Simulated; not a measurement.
A plane-wave DFT run (scalar-relativistic PAW potentials unless the input names others): input and command.

```yaml
crystal:
  lattice:
    - [4.15, 0.0, 0.0]
    - [-2.075, 3.5940054257, 0.0]
    - [0.0, 0.0, 6.737]
  atoms:
    - { symbol: Cd, position: [0.3333333333, 0.6666666667, 0.0] }
    - { symbol: Cd, position: [0.6666666667, 0.3333333333, 0.5] }
    - { symbol: S, position: [0.3333333333, 0.6666666667, 0.375] }
    - { symbol: S, position: [0.6666666667, 0.3333333333, 0.875] }
basis:
  ecutwfc: 420
kpoints:
  mp_grid: { grid: [6, 6, 4] }
hamiltonian:
  xc: pbe
  hubbard: { sites: [{ species: Cd, l: f, u_eff: 30.0 }] }
scf:
  occupations: { method: gaussian, width: 0.02 }
  max_iter: 60
output:
  forces: true
  eigenvalues: true
  stress: true
relax:
  adjacent_minimum: "off"
  f_tol: 0.01
  max_steps: 40
```

```bash
dft run input.yaml --threads 1 --pin off --max-ram 2560MiB --backend cpu --events-out ev --progress --plain --runs-dir out
```

Q: Will this input run?

A: The program refuses it, because of a U on a shell that isn't there (hamiltonian.hubbard: not typed → {"sites": [{"species": "Cd", "l": "f", "u_eff": 30.0}]}). Without that key it is accepted.

Abridged log:
```
Error: inconsistent input (hamiltonian.hubbard.sites[].l, hamiltonian.hubbard.sites[].shell): the file of Cd doesn't list 4f, and it can't be added: PBE doesn't bind the shell 4f of the free atom, whose level lies at +1.10 eV. Type an atom or ion with it (hamiltonian.pseudopotentials.projection_atoms), take another file or name another shell
```